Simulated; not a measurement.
Co₂C: competing structures

Method: DFT PBE, scalar-relativistic, plane waves, PAW. All cells share a 420 eV cutoff and Γ-centred k meshes spaced at most 0.3 Å⁻¹ (0.19 for metals, 2π included).

All energies are static (0 K, no zero-point motion). The comparison covers the computed candidates alone. The k mesh leaves about 4 meV/atom of noise in metals. Magnetic atoms first started from parallel or listed moments, and other orders weren't tried. A dash marks a run without spin. The functional can misorder magnetic and non-magnetic phases.

```
#        started from       space group  atoms  V (Å³/atom)  ΔE (meV/atom)  gap on mesh (eV)  net m per atom / largest site m (μB)
1       database cell     Pnnm (No. 58)      6          9.1              0              0.00                                     -
2        cuprite type   Pn-3m (No. 224)      6         11.5            831              0.00                           0.63 / 0.89
3  AlB2 type, changed  P6/mmm (No. 191)      3         10.0           1582              0.00                           1.19 / 1.71
```

The lowest structure: Space group Pnnm (No. 58), orthorhombic, a = 4.359 Å, b = 4.364 Å, c = 2.871 Å. Co is coordinated by 3 C at 1.90 Å; around C lie 6 Co at 1.90 Å. Its energy against the elements is 0.10 eV/atom, so it is unstable even against them. Formation energies are uncorrected and refer to the lowest elemental structures computed at the same level.

```
Co C
1.0
     4.35863    0.00000    0.00000
     0.00000    4.36351    0.00000
     0.00000    0.00000    2.87141
Co C
4 2
Direct
  0.74164 0.64984 0.00000
  0.24164 0.85016 0.50000
  0.25836 0.35017 0.00000
  0.75836 0.14983 0.50000
  0.00000 0.00000 0.00000
  0.50000 0.50000 0.50000
```

The second: Space group Pn-3m (No. 224), cubic, a = 4.097 Å. Co is coordinated by 2 C at 1.77 Å; C has 4 Co at 1.77 Å.

Time and hardware: 8 of the runs behind this (inputs of 2 to 6 atoms) took 2.5 s to 2.5 min of wall time each (median 67 s), on 1 to 4 threads of various Arm Neoverse and Intel Xeon processors (where recorded). Launch command of the longest: `dft run input.yaml --threads 1 --pin off --max-ram 2560MiB --backend cpu --events-out ev --progress --plain --runs-dir out`. Some hosts were shared, so the times are rough. The program was a development build.
